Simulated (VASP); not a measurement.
This VASP 6.6.1 run on KFeF3 needs a look.

File INCAR:

```
PREC = Accurate ; ENCUT = 520
EDIFF = 1E-7 ; ISMEAR = 0
SIGMA = 0.01 ; LREAL = False
LASPH = True ; NELM = 95
ALGO = None ; ISIF = 2
LWAVE = False ; LCHARG = True
ISPIN = 2 ; MAGMOM = 3 0 0 0 0
LORBIT = 11 ; LMAXMIX = 4
LDAU = True ; LDAUTYPE = 1
LDAUL = 2 -1 -1 ; LDAUU = 4 0 0
LDAUJ = 1 0 0 ; LDAUPRINT = 1
GGA = RP ; IVDW = 13
LELF = True ; LVHAR = True
NBANDS = 31
```

File KPOINTS:

```
regular mesh
0
Gamma
  7 7 7
```

POSCAR

```
KFeF3
1.0
    4.1198000000      0.0000000000      0.0000000000
    0.0000000000      4.1198000000      0.0000000000
    0.0000000000      0.0000000000      4.1198000000
Fe K F
1 1 3
Cartesian
    0.0000000000      0.0000000000      0.0000000000
    2.0599000000      2.0599000000      2.0599000000
    0.0000000000      0.0000000000      2.0599000000
    0.0000000000      2.0599000000      0.0000000000
    2.0599000000      0.0000000000      0.0000000000
```

Potentials or basis: VASP PAW PBE potentials, release 64 (Fe, K_sv, F).

The run is started by

```console
$ cat potpaw_PBE.64/Fe/POTCAR potpaw_PBE.64/K_sv/POTCAR potpaw_PBE.64/F/POTCAR > POTCAR
$ mpirun -np 1 vasp_std > vasp.out
```

OUTCAR:

```text
PREC = Accurate
   ENCUT = 520
   EDIFF = 1E-7
   ISMEAR = 0
   LREAL = False
   LASPH = True
   NELM = 95
   ISIF = 2
   ISPIN = 2
   LORBIT = 11
   GGA = RP
   IVDW = 13

 ion  position               nearest neighbor table
   1  0.000  0.000  0.000-   3 2.06   4 2.06   5 2.06   3 2.06   4 2.06   5 2.06
   2  0.500  0.500  0.500-
   3  0.000  0.000  0.500-   1 2.06   1 2.06
   4  0.000  0.500  0.000-   1 2.06   1 2.06
   5  0.500  0.000  0.000-   1 2.06   1 2.06

  LATTYP: Found a simple cubic cell.
[... 1629 lines left out ...]
     0.000000000  0.000000000  4.119800000     0.000000000  0.000000000  0.242730230

 POSITION                                       TOTAL-FORCE (eV/Angst)
 -----------------------------------------------------------------------------------
      0.00000      0.00000      0.00000         0.000000      0.000000      0.000000
      2.05990      2.05990      2.05990         0.000000      0.000000      0.000000
      0.00000      0.00000      2.05990         0.000000      0.000000      0.000000
      0.00000      2.05990      0.00000         0.000000      0.000000      0.000000
      2.05990      0.00000      0.00000         0.000000      0.000000      0.000000
 -----------------------------------------------------------------------------------
    total drift:                               -0.000000      0.000000     -0.000000

  FREE ENERGIE OF THE ION-ELECTRON SYSTEM (eV)
  ---------------------------------------------------
  free  energy   TOTEN  =      1810.2962256287 eV

  energy  without entropy=     1810.2964133521  energy(sigma->0) =     1810.29631949

 total charge

# of ion       s       p       d       tot
------------------------------------------
    1        3.779   1.404   2.652   7.835
    2        0.772   3.363   0.741   4.876
    3        0.592   0.481   0.000   1.073
    4        0.592   0.481   0.000   1.073
    5        0.592   0.481   0.000   1.073
--------------------------------------------------
tot          6.327   6.209   3.392  15.929

 magnetization (x)

# of ion       s       p       d       tot
------------------------------------------
    1       -0.316  -0.015   0.138  -0.193
    2        0.034   0.269   0.032   0.335
    3       -0.001  -0.001   0.000  -0.003
    4       -0.001  -0.001   0.000  -0.003
    5       -0.001  -0.001   0.000  -0.003
--------------------------------------------------
tot         -0.286   0.250   0.169   0.133
```

On the terminal:

```text
POSCAR found type information on POSCAR FeK F
[... 59 lines left out ...]
 -----------------------------------------------------------------------------
```

Question: Diagnose the run.

Answer: The calculation stopped without meeting its thresholds. The input holds a flaw that was put in on purpose: no self-consistency without orbitals (ALGO = None).

Cost: the RPBE+D4+U single point behind this (5 atoms in its input) needed 15 s on one MPI rank of Intel Xeon 6975P-C (Granite Rapids). The host was shared with other jobs, which can slow a run.
